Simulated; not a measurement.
# SnTe (Fm-3m): further runs

The runs below take SnTe through relaxation of cell and atoms, single point, with RPBE+D3(BJ), revPBE+D4, rPW86-PBE, PBE.

Everything below comes from runs of the program. Logs are shortened: lines on timing, memory, paths and dates and some standing lists are left out, and cuts for length are marked.

**1. Starting point**

Symmetry: Fm-3m, No. 225, cubic system. Conventional cell: a = 6.302 Å, b = 6.302 Å, c = 6.302 Å, α = 90.00°, β = 90.00°, γ = 90.00°. Te (site symmetry m-3m) is surrounded by 6 Sn at 3.15 Å. Around Sn (site symmetry m-3m) lie 6 Te at 3.15 Å.

**2. Relaxation of cell and atoms, RPBE+D3(BJ)**

input.yaml reads:

```yaml
crystal:
  lattice:
    - [0.0, 3.15085, 3.15085]
    - [3.15085, 0.0, 3.15085]
    - [3.15085, 3.15085, 0.0]
  atoms:
    - { symbol: Te, position: [0.5, 0.5, 0.5] }
    - { symbol: Sn, position: [0.0, 0.0, 0.0] }
hamiltonian:
  xc: rpbe
  pseudopotentials: { kind: paw }
  dispersion: d3bj
kpoints:
  mp_grid: { grid: [7, 7, 7] }
scf:
  occupations: { method: fermi_dirac, width: 0.05 }
output:
  forces: true
  stress: true
relax:
  f_tol: 0.01
  max_steps: 40
  cell: { stress_tol: 0.05 }
```

Potentials or basis: built-in PAW.

Launch:

```sh
dft run input.yaml --threads 2 --pin off --max-ram 5120MiB --backend cpu --events-out ev --progress --plain --runs-dir out
```

Log:

```text
Warning: RAYON_NUM_THREADS=2 ignored (pool sized by the plan → 2); use --threads N
Engine: dft, aarch64-unknown-linux-gnu
Pseudopotentials: kind: paw
Pseudopotential: Te, paw, valence charge 16, recommended cutoff 420 eV (normal), Te.paw
Pseudopotential: Sn, paw, valence charge 14, recommended cutoff 420 eV (normal), Sn.paw
Functional definition: RPBE
  parameter kappa = 0.804
  parameter beta = 0.06672455060314922
  exchange = rpbe_x(kappa = kappa, mu = beta*pi^2/3)
  correlation = pbe_c(beta = beta)
Crystal: 2 atoms, lattice volume = 62.562 Å³
Basis set: ecut = 420 eV, 1243 PW (Γ), exchange–correlation on 60×60×60 points (8 copies of the dense FFT grid, shifted against one another)
Bands: 19, of which v1, the nominal top of the filled ones, is band 15 counted from 1 (14 counted from 0)
Symmetry: 48 space group operations
Space group: Fm-3m (ITA 225), of the structure as read, at distance tolerance 4.0e-5 Å
k-points: 20 of 343
Non-local potential: Te, projectors of the file, l = 0: 2, l = 1: 2, l = 2: 2, l = 3: 2
Non-local potential: Sn, projectors of the file, l = 0: 2, l = 1: 2, l = 2: 2, l = 3: 2
PAW form: soft (Blöchl's): semilocal exchange-correlation on the pseudo side does not see the compensation charge
PAW frozen core: Te, regenerated for the run's functional, and the local potential with it (the file was generated under x = pbe(κ = 0.804, μ = 0.2195149727645171), c = pbe(β = 0.06672455060314922))
PAW frozen core: Sn, regenerated for the run's functional, and the local potential with it (the file was generated under x = pbe(κ = 0.804, μ = 0.2195149727645171), c = pbe(β = 0.06672455060314922))
PAW one-centre angular grid: Te, 590 points (default); XC on 64 Gauss nodes
PAW one-centre angular grid: Sn, 590 points (default); XC on 64 Gauss nodes
Initial density: superposition of atomic densities (neutral atoms: chi_scale 0, normalization atom), corrected by the library's trained network
Initial wavefunctions: pseudopotential atomic-orbital guess
Functional: x = rpbe, c = pbe(β = 0.06672455060314922)
SCF iter   1: F=—  HF=-13025.713153 eV  |F-HF|=—  |Δ(HF+E_count)|=         —  Δρ=1.97e-3  dr2=1.88e-3  ethr=1.77e-3  ⟨swp⟩=6.1  Hψ=1978  notcnv=0
preconditioner: auto → none  [insulator: Δε(μ)=0.664 eV  Ē_g=8.692 eV  σ=0.050 eV  W_gap=1.00  n_scr=14 (ndim 8)  ℏωp=14.8 eV  f_vac=0.009  D(μ)=0.00/eV (n_scr^D=0)  ε∞_Penn≈3.9]
SCF iter   2: F=—  HF=-13025.711162 eV  |F-HF|=—  |Δ(HF+E_count)|=   1.99e-3  Δρ=6.49e-4  dr2=3.28e-4  ethr=6.27e-6  ⟨swp⟩=2.0  Hψ=841  notcnv=0
SCF iter   3: F=—  HF=-13025.711182 eV  |F-HF|=—  |Δ(HF+E_count)|=   1.96e-5  Δρ=3.13e-4  dr2=5.90e-5  ethr=1.09e-6  ⟨swp⟩=2.5  Hψ=540  notcnv=0
SCF iter   4: F=—  HF=-13025.711193 eV  |F-HF|=—  |Δ(HF+E_count)|=   1.07e-5  Δρ=3.96e-5  dr2=8.68e-7  ethr=1.97e-7  ⟨swp⟩=2.0  Hψ=480  notcnv=0
iter 5 did not close the SCF: its close was put off for the readings that it lacked (scf_convergence_deferred on its scf_iter line)
SCF iter   5: F=-13025.711193 eV  HF=-13025.711193 eV  |F-HF|=1.23e-7  |Δ(HF+E_count)|=   6.38e-7  Δρ=1.14e-5  dr2=4.62e-8  ethr=2.89e-9  ⟨swp⟩=2.0  Hψ=658  notcnv=0
SCF iter   6: F=-13025.711193 eV  HF=-13025.711193 eV  |F-HF|=1.76e-9  |Δ(HF+E_count)|=   1.52e-7  Δρ=2.26e-6  dr2=3.01e-9  ethr=1.54e-10  ⟨swp⟩=3.0  Hψ=1440  notcnv=0
SCF 1 converged in 6 iterations: F = -13025.711193 eV  dr2 = 3.01e-9
relax step   1: F+E_penalty+E_count = -13025.71119343 eV  Δ(F+E_penalty+E_count) = +0.000e0 eV  max|allowed force component| = 1.542e-29 eV/Å  Δτ_max = 0.0000 Å  P = -10.395 GPa  Ω = 62.562 Å³  (6 SCF iters, dr2 threshold 1.00e-7 eV, accepted)
Crystal: 2 atoms, lattice volume = 53.851 Å³
Basis set: ecut = 420 eV, 1067 PW (Γ), exchange–correlation on 60×60×60 points (8 copies of the dense FFT grid, shifted against one another)
Initial density: handed on by an earlier stage of this run
Initial wavefunctions: those handed on with the density
iter 1 solved again at ethr=5.82e-5 eV; its pass at ethr=3.10e-3 eV (dr2=1.75e-2 eV) is discarded
SCF iter   1: F=—  HF=-13026.145447 eV  |F-HF|=—  |Δ(HF+E_count)|=         —  Δρ=4.27e-3  dr2=1.75e-2  ethr=5.82e-5  ⟨swp⟩=1.7  Hψ=2526  notcnv=0
preconditioner: auto → none  [insulator: Δε(μ)=0.381 eV  Ē_g=17.537 eV  σ=0.050 eV  W_gap=0.95  n_scr=14 (ndim 8)  ℏωp=22.6 eV  f_vac=0.000  D(μ)=0.06/eV (n_scr^D=0)  ε∞_Penn≈2.7]
SCF iter   2: F=—  HF=-13026.142341 eV  |F-HF|=—  |Δ(HF+E_count)|=   3.11e-3  Δρ=2.13e-3  dr2=4.02e-3  ethr=5.82e-5  ⟨swp⟩=1.9  Hψ=464  notcnv=0
SCF iter   3: F=—  HF=-13026.141911 eV  |F-HF|=—  |Δ(HF+E_count)|=   4.30e-4  Δρ=2.47e-4  dr2=1.27e-5  ethr=1.34e-5  ⟨swp⟩=2.0  Hψ=476  notcnv=0
SCF iter   4: F=—  HF=-13026.141945 eV  |F-HF|=—  |Δ(HF+E_count)|=   3.44e-5  Δρ=7.31e-5  dr2=1.63e-6  ethr=4.25e-8  ⟨swp⟩=2.0  Hψ=610  notcnv=0
iter 5 did not close the SCF: its close was put off for the readings that it lacked (scf_convergence_deferred on its scf_iter line)
SCF iter   5: F=-13026.141948 eV  HF=-13026.141948 eV  |F-HF|=1.61e-7  |Δ(HF+E_count)|=   2.31e-6  Δρ=2.07e-5  dr2=1.55e-7  ethr=5.42e-9  ⟨swp⟩=2.0  Hψ=583  notcnv=0
SCF iter   6: F=-13026.141948 eV  HF=-13026.141948 eV  |F-HF|=5.54e-9  |Δ(HF+E_count)|=   2.16e-7  Δρ=5.86e-6  dr2=2.96e-8  ethr=5.18e-10  ⟨swp⟩=3.0  Hψ=1510  notcnv=0
SCF 2 converged in 6 iterations: F = -13026.141948 eV  dr2 = 2.96e-8
relax step   2: F+E_penalty+E_count = -13026.14194777 eV  Δ(F+E_penalty+E_count) = -4.308e-1 eV  max|allowed force component| = 1.272e-29 eV/Å  Δτ_max = 0.0000 Å  P = -4.320 GPa  Ω = 53.851 Å³  energy of the carried Pulay correction = +1.818e-3 eV  (6 SCF iters, dr2 threshold 2.00e-7 eV, accepted)
Crystal: 2 atoms, lattice volume = 49.014 Å³
Basis set: ecut = 420 eV, 941 PW (Γ), exchange–correlation on 60×60×60 points (8 copies of the dense FFT grid, shifted against one another)
iter 1 solved again at ethr=2.45e-5 eV; its pass at ethr=3.10e-3 eV (dr2=7.34e-3 eV) is discarded
SCF iter   1: F=—  HF=-13026.177346 eV  |F-HF|=—  |Δ(HF+E_count)|=         —  Δρ=3.28e-3  dr2=7.25e-3  ethr=2.45e-5  ⟨swp⟩=2.0  Hψ=2478  notcnv=0
preconditioner: auto → Kerker (q_TF=auto, 2.514 Å⁻¹)  [metal: Δε(μ)=0.041 eV  Ē_g=17.900 eV  σ=0.050 eV  W_gap=0.20  n_scr=14 (ndim 8)  ℏωp=23.7 eV  f_vac=0.000  D(μ)=0.80/eV (n_scr^D=0)]
SCF iter   2: F=—  HF=-13026.176757 eV  |F-HF|=—  |Δ(HF+E_count)|=   5.89e-4  Δρ=2.10e-3  dr2=3.20e-3  ethr=2.42e-5  ⟨swp⟩=1.0  Hψ=380  notcnv=0
SCF iter   3: F=—  HF=-13026.176370 eV  |F-HF|=—  |Δ(HF+E_count)|=   3.87e-4  Δρ=3.79e-4  dr2=1.03e-4  ethr=1.07e-5  ⟨swp⟩=2.0  Hψ=466  notcnv=0
SCF iter   4: F=—  HF=-13026.176402 eV  |F-HF|=—  |Δ(HF+E_count)|=   3.25e-5  Δρ=1.32e-4  dr2=1.36e-5  ethr=3.43e-7  ⟨swp⟩=2.1  Hψ=531  notcnv=0
SCF iter   5: F=—  HF=-13026.176411 eV  |F-HF|=—  |Δ(HF+E_count)|=   8.93e-6  Δρ=3.84e-5  dr2=8.23e-7  ethr=4.52e-8  ⟨swp⟩=2.2  Hψ=549  notcnv=0
SCF iter   6: F=-13026.176412 eV  HF=-13026.176412 eV  |F-HF|=6.92e-8  |Δ(HF+E_count)|=   5.47e-7  Δρ=9.26e-6  dr2=3.25e-8  ethr=6.67e-10  ⟨swp⟩=5.0  Hψ=1418  notcnv=0
SCF 3 converged in 6 iterations: F = -13026.176412 eV  dr2 = 3.25e-8
relax step   3: F+E_penalty+E_count = -13026.17641176 eV  Δ(F+E_penalty+E_count) = -3.446e-2 eV  max|allowed force component| = 7.133e-30 eV/Å  Δτ_max = 0.0000 Å  P = +2.458 GPa  Ω = 49.014 Å³  energy of the carried Pulay correction = +2.951e-3 eV  (6 SCF iters, dr2 threshold 2.00e-7 eV, accepted)
Crystal: 2 atoms, lattice volume = 50.664 Å³
Basis set: ecut = 420 eV, 965 PW (Γ), exchange–correlation on 60×60×60 points (8 copies of the dense FFT grid, shifted against one another)
iter 1 solved again at ethr=4.51e-6 eV; its pass at ethr=3.10e-3 eV (dr2=1.35e-3 eV) is discarded
SCF iter   1: F=—  HF=-13026.188582 eV  |F-HF|=—  |Δ(HF+E_count)|=         —  Δρ=1.39e-3  dr2=1.34e-3  ethr=4.51e-6  ⟨swp⟩=2.0  Hψ=2463  notcnv=0
preconditioner: auto → none  [insulator: Δε(μ)=0.260 eV  Ē_g=17.718 eV  σ=0.050 eV  W_gap=0.86  n_scr=14 (ndim 8)  ℏωp=23.3 eV  f_vac=0.000  D(μ)=0.25/eV (n_scr^D=0)  ε∞_Penn≈2.7]
SCF iter   2: F=—  HF=-13026.188356 eV  |F-HF|=—  |Δ(HF+E_count)|=   2.26e-4  Δρ=4.97e-4  dr2=9.10e-5  ethr=4.47e-6  ⟨swp⟩=2.0  Hψ=465  notcnv=0
SCF iter   3: F=—  HF=-13026.188387 eV  |F-HF|=—  |Δ(HF+E_count)|=   3.14e-5  Δρ=2.61e-4  dr2=2.30e-5  ethr=3.03e-7  ⟨swp⟩=2.5  Hψ=587  notcnv=0
SCF iter   4: F=-13026.188402 eV  HF=-13026.188402 eV  |F-HF|=8.61e-8  |Δ(HF+E_count)|=   1.46e-5  Δρ=1.99e-5  dr2=1.18e-7  ethr=6.67e-10  ⟨swp⟩=4.0  Hψ=1658  notcnv=0
SCF 4 converged in 4 iterations: F = -13026.188402 eV  dr2 = 1.18e-7
relax step   4: F+E_penalty+E_count = -13026.18840187 eV  Δ(F+E_penalty+E_count) = -1.199e-2 eV  max|allowed force component| = 2.814e-29 eV/Å  Δτ_max = 0.0000 Å  P = -0.060 GPa  Ω = 50.664 Å³  energy of the carried Pulay correction = +2.554e-3 eV  (4 SCF iters, dr2 threshold 2.00e-7 eV, accepted)
Crystal: 2 atoms, lattice volume = 50.625 Å³
iter 1 solved again at ethr=1.83e-9 eV; its pass at ethr=3.10e-3 eV (dr2=5.48e-7 eV) is discarded
SCF iter   1: F=—  HF=-13026.188417 eV  |F-HF|=—  |Δ(HF+E_count)|=         —  Δρ=2.56e-5  dr2=4.22e-7  ethr=1.83e-9  ⟨swp⟩=3.0  Hψ=2366  notcnv=0
preconditioner: auto → none  [insulator: Δε(μ)=0.245 eV  Ē_g=17.733 eV  σ=0.050 eV  W_gap=0.84  n_scr=14 (ndim 8)  ℏωp=23.3 eV  f_vac=0.000  D(μ)=0.28/eV (n_scr^D=0)  ε∞_Penn≈2.7]
SCF iter   2: F=—  HF=-13026.188418 eV  |F-HF|=—  |Δ(HF+E_count)|=   9.28e-7  Δρ=8.45e-6  dr2=1.93e-8  ethr=1.41e-9  ⟨swp⟩=2.0  Hψ=449  notcnv=0
SCF iter   3: F=-13026.188418 eV  HF=-13026.188418 eV  |F-HF|=1.77e-9  |Δ(HF+E_count)|=   2.05e-9  Δρ=3.07e-6  dr2=3.57e-9  ethr=2.96e-11  ⟨swp⟩=4.8  Hψ=1373  notcnv=0
SCF 5 converged in 3 iterations: F = -13026.188418 eV  dr2 = 3.57e-9
relax step   5: F+E_penalty+E_count = -13026.18841841 eV  Δ(F+E_penalty+E_count) = -1.653e-5 eV  max|allowed force component| = 7.231e-30 eV/Å  Δτ_max = 0.0000 Å  P = +0.001 GPa  Ω = 50.625 Å³  energy of the carried Pulay correction = +2.563e-3 eV  (3 SCF iters, dr2 threshold 8.88e-9 eV, accepted)
Initial wavefunctions: pseudopotential atomic-orbital guess (no wavefunctions were taken with the density)
iter 1 solved again at ethr=3.09e-7 eV; its pass at ethr=3.10e-3 eV (dr2=9.27e-5 eV) is discarded
SCF iter   1: F=—  HF=-13026.186202 eV  |F-HF|=—  |Δ(HF+E_count)|=         —  Δρ=1.88e-4  dr2=2.37e-6  ethr=3.09e-7  ⟨swp⟩=3.0  Hψ=2974  notcnv=0
preconditioner: auto → none  [insulator: Δε(μ)=0.246 eV  Ē_g=17.733 eV  σ=0.050 eV  W_gap=0.84  n_scr=14 (ndim 8)  ℏωp=23.3 eV  f_vac=0.000  D(μ)=0.27/eV (n_scr^D=0)  ε∞_Penn≈2.7]
SCF iter   2: F=—  HF=-13026.186208 eV  |F-HF|=—  |Δ(HF+E_count)|=   6.22e-6  Δρ=8.96e-5  dr2=5.64e-7  ethr=7.90e-9  ⟨swp⟩=2.0  Hψ=680  notcnv=0
SCF iter   3: F=—  HF=-13026.186210 eV  |F-HF|=—  |Δ(HF+E_count)|=   2.45e-6  Δρ=1.75e-5  dr2=2.15e-8  ethr=1.88e-9  ⟨swp⟩=3.0  Hψ=693  notcnv=0
SCF iter   4: F=—  HF=-13026.186210 eV  |F-HF|=—  |Δ(HF+E_count)|=   1.20e-7  Δρ=2.88e-6  dr2=1.46e-9  ethr=7.15e-11  ⟨swp⟩=2.0  Hψ=597  notcnv=0
SCF iter   5: F=—  HF=-13026.186210 eV  |F-HF|=—  |Δ(HF+E_count)|=   1.99e-9  Δρ=2.94e-7  dr2=8.22e-11  ethr=4.86e-12  ⟨swp⟩=3.0  Hψ=588  notcnv=0
SCF iter   6: F=-13026.186210 eV  HF=-13026.186210 eV  |F-HF|=1.82e-12  |Δ(HF+E_count)|=  3.27e-11  Δρ=1.10e-7  dr2=6.87e-12  ethr=1.00e-12  ⟨swp⟩=6.8  Hψ=1744  notcnv=0
SCF 6 converged in 6 iterations: F = -13026.186210 eV  dr2 = 6.87e-12
relax step   6: F+E_penalty+E_count = -13026.18621041 eV  Δ(F+E_penalty+E_count) = +2.208e-3 eV  max|allowed force component| = 8.168e-30 eV/Å  Δτ_max = 0.0000 Å  P = -0.014 GPa  Ω = 50.625 Å³  stress off target by 1.40e-2 GPa  SCF on the basis re-selected at this cell (its energy is not comparable with the rows above)  (6 SCF iters)
basis re-selected at this cell: Δ(F+E_penalty+E_count) = +2.208e-3 eV, ΔP = -0.015 GPa vs the last step (what re-selecting the basis moved, of the pressure what is left beyond the Pulay correction that the steps carried, after the strain that the cell walked since its last selection, with what the two solves' SCF thresholds leave and, on support functions, any second-order correction that the steps lacked; it is no measure of the basis error at this ecutwfc). This SCF's stress stands 1.40e-2 GPa from its target on what of the cell is left free (relax.cell.stress_tol is 5.00e-2 GPa) and its largest allowed force component is 8.17e-30 eV/Å (relax.f_tol is 1.00e-2 eV/Å): within both
SCF converged after 6 iterations
Free energy (F): -13026.186210 eV
Harris-Foulkes:  -13026.186210 eV  (|F-HF|=1.82e-12)
Internal energy: -13026.183510 eV  (E = F + TS)
E sigma→0 (E₀):  -13026.184860 eV
Entropy (-TS):   -0.002701 eV (-1.350 meV/atom)
Fermi energy:    13.376267 eV
--- Per-component energies (eV) ---
  E_band       = -261.266215
  E_kinetic    = 372.364456
  E_local      = -1816.489663  (includes V_loc(G=0)·N_el)
  E_nonlocal   = -343.961883
  E_hartree    = 1231.050461
  E_xc         = -511.187707
  E_vxc        = -204.046622  (∫ρ·V_xc dr)
  E_paw        = -8813.678385  (= ΣΔE_a)
  E_vpaw       = -731.233216  (= ΣTr[D̂ρ^β])
  E_aug_tail   = -0.000207  (compensation charges beyond the density's cutoff)
  E_ewald      = -3139.408766
  E_disp       = -4.859110  (pairwise vdW)
  E_core_change = -0.012707  (= ΣΔE_core)
  E_smearing   = -0.002701  (= −TS)
  E_closure    = 0.000000  (closes the sum)
  Σ components = -13026.186210   (vs F -13026.186210, Δ=0.00e0)
--- Forces (eV/Å), atoms counted from 1 ---
  atom   1  Te     0.00000000    -0.00000000    -0.00000000
  atom   2  Sn    -0.00000000     0.00000000     0.00000000
  max |Σ_I F_I| component: 1.52e-29 eV/Å
--- Stress (GPa, compression-positive) ---
       -0.014037      -0.000000      -0.000000
       -0.000000      -0.014037      -0.000000
       -0.000000      -0.000000      -0.014037
  P = ⅓ Tr σ = -0.0140 GPa (-0.140 kbar)
--- Relaxed structure (5 steps of the walk, 5 accepted, 1 SCFs on fresh bases) ---
  F+E_penalty+E_count = -13026.18621041 eV   max|allowed force component| = 8.168e-30 eV/Å   (the final SCF, on the basis selected at the relaxed cell)
  cell:  # Å, volume = 50.6251 Å³
    - [-2.263459795584366e-33, 2.9361521575475784, 2.9361521575475784]
    - [2.9361521575475784, -2.6432242385993095e-34, 2.9361521575475784]
    - [2.9361521575475784, 2.9361521575475784, 5.2307178525193795e-34]
  atoms:
    - { symbol: Te, position: [0.5, 0.5, 0.5] }
    - { symbol: Sn, position: [-1.146077612616326e-35, 1.0187356556589026e-35, 1.0187356556557439e-35] }
```

Run time: 4.2 s. Hardware: 2 threads of Arm Neoverse V2, shared host; peak memory 0.33 GiB.

What came out:

```yaml
Free_energy: -13026.1862 eV
Relaxed_volume: 25.31 Å³/atom
Relaxed_cell: a = 4.152 Å, b = 4.152 Å, c = 4.152 Å, α = 60.00°, β = 60.00°, γ = 60.00°
Space_group_after_relaxing_to_0.05_Å: Fm-3m (No. 225)
Energy_gained_by_relaxing: 237.5 meV/atom
Ionic_steps: 6
Pressure_after_relaxing: 0.0 GPa
```

The path:
```tsv
step	energy change (eV)	largest force (eV/Å)	volume (Å³)
1	0.0000	0.0000	62.56
2	-0.4308	0.0000	53.85
3	-0.4652	0.0000	49.01
4	-0.4772	0.0000	50.66
5	-0.4772	0.0000	50.63
6	-0.4750	0.0000	50.63
```

Final structure:
```yaml
crystal:
  lattice:
    - [0.00000, 2.93615, 2.93615]
    - [2.93615, 0.00000, 2.93615]
    - [2.93615, 2.93615, 0.00000]
  atoms:
    - { symbol: Te, position: [0.50000, 0.50000, 0.50000] }
    - { symbol: Sn, position: [0.00000, 0.00000, 0.00000] }
```

Caveat: the volume moved by over 15 %; this odd mesh misses L, where the gap lies, so gap, dielectric constants and Born charges aren't listed; the plane-wave basis is chosen anew once the cell has moved, so the energies of steps on either side of that aren't comparable; the volume moved by -19 % from the deposited cell, more than functionals usually miss; the PAW data sets come from PBE, with cores solved anew for the run's functional, which leaves a small shift of forces and pressure. Spin-orbit coupling is left out, which matters for the levels of Te.

[end of part 1 of 2]
